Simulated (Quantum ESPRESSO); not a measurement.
Runs of Quantum ESPRESSO 7.5 on Mg2Ge. The structure is cubic, space group Fm-3m (No. 225). The conventional cell has a = 6.378 Å, b = 6.378 Å, c = 6.378 Å, α = 90.00°, β = 90.00°, γ = 90.00°. Around Ge (site symmetry m-3m) lie 8 Mg at 2.76 Å. Mg (site symmetry -43m) has 4 Ge at 2.76 Å as nearest neighbours. 

```csv
task,level,potentials or basis,form of the LDA correlation,gap on the mesh (eV),pressure (GPa),V0 of scaled cells (Å³/atom),B0 (GPa)
equation of state,PBEsol,GBRV 1.5 PBEsol,-,-,-,21.45,(a)
single point,PBEsol,GBRV 1.5 PBEsol,-,0.22,-0.5,-,-
band structure,PBEsol,GBRV 1.5 PBEsol,-,0.22,-0.5,-,-
equation of state,LDA,GBRV 1.5 LDA,PZ81,-,-,20.69,57
```

Alike in all rows: no spin polarisation; cell as given; k mesh 7 × 7 × 7; cutoff (eV) 612; smearing fermi-dirac 0.05 eV.

**Question.** Estimate the missing entries.

**Answer.** (a) 53.

Caveats: an odd mesh through Γ misses points on the zone boundary, where band edges often lie (some runs); the mesh misses the band edges, which the band path finds closer together (some runs).

A k mesh can miss the band edges, and the runs leave out spin-orbit coupling on Ge.

Wall-clock times with 3 atoms in the input: PBEsol single point, 24 s; PBEsol band structure, 44 s; LDA equation of state, 2 min; PBEsol equation of state, 2.1 min. They ran on 2 MPI ranks of Intel Xeon Platinum 8259CL (Skylake/Cascade Lake). This isn't a like-for-like benchmark. The hosts were shared with other jobs, which can slow a run.
